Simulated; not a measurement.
Ca3PbO:

```
Pb Ca O
1.0
     4.84700    0.00000    0.00000
     0.00000    4.84700    0.00000
     0.00000    0.00000    4.84700
Pb Ca O
1 3 1
Direct
  0.00000 0.00000 0.00000
  0.50000 0.50000 0.00000
  0.50000 0.00000 0.50000
  0.00000 0.50000 0.50000
  0.50000 0.50000 0.50000
```

Base run:

| Property | Result |
| --- | --- |
| Program | unnamed code |
| Functional | LDA |
| Potentials or basis | all-electron LAPW, scalar-relativistic |
| Cutoff | 222 eV |
| Density cutoff | 888 eV |
| Basis error allowed | 0.002 eV/atom |
| k mesh | 6 × 6 × 6 |
| Occupations | fermi-dirac, width 0.05 eV |
| Spin | no spin polarisation |

Its results: pressure -4.1 GPa.

Problem. The run is repeated on the same cell with these changes: functional from LDA to r2SCAN. What comes out?

Solution. Pressure -0.4 GPa.

Not every run made on this cell is shown here.

Time and hardware: of two timed runs behind this (inputs of 5 atoms), the shorter needed 50 s of wall time and the longer 66 s, on 4 threads of Intel Xeon at 2.5 GHz (Skylake/Cascade Lake). The hosts were shared, so the times are rough. The program was a development build.
